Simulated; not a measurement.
# LiB: energy along a strain

LiB, P6_3/mmc, a = 3.986 Å, c = 3.107 Å. The structure is a Materials Project entry; whether it is the stable form wasn't checked. The program: PBEsol, PAW, 420 eV, Γ-centred 12×12×16 mesh on 4 atoms, Gaussian smearing 0.15 eV; no spin polarisation. Cell vectors (Å): 3.986 0.000 0.000; -1.993 3.452 0.000; 0.000 0.000 3.107. The cell is strained by x per cent times the pattern (0 0 1 0 0 0) in the order xx yy zz yz xz xy (engineering shears), with fractional coordinates held. y is the free energy over the start, V0 = 10.689 Å³/atom.

| x (%) | y (meV/atom) |
| --- | --- |
| -4.00 | ? |
| -3.00 | 18.11 |
| -2.00 | 7.83 |
| -1.00 | 1.89 |
| 0.00 | 0.00 |
| 1.00 | 1.90 |
| 2.00 | 7.34 |
| 3.00 | 16.08 |
| 3.50 | 21.61 |
| 4.00 | 27.89 |

Q: Fit y = c1 x + c2 x² + c3 x³ to the other rows, get the stiffness along the pattern, and predict the missing energy.

A: Least squares on the rows shown. y = 0.041111 x + 1.8993 x² − 0.041802 x³. The clamped-ion stiffness p·C·p = 2 × 18.99 eV × 160.2 / 10.689 Å³ = 569 GPa, which is C33 in these axes; c1 is there for the stress left in the start, which by itself gives a slope of 0.05 meV/atom per %. At x = -4.00 the fit asked for gives 32.90 meV/atom. The run gave 33.01 meV/atom, so the fit is 0.11 meV/atom too low, a small miss on the scale of the series.

Cost: 10 runs of about 0.75 core-minutes in all, on Arm Neoverse V1 (shared hosts).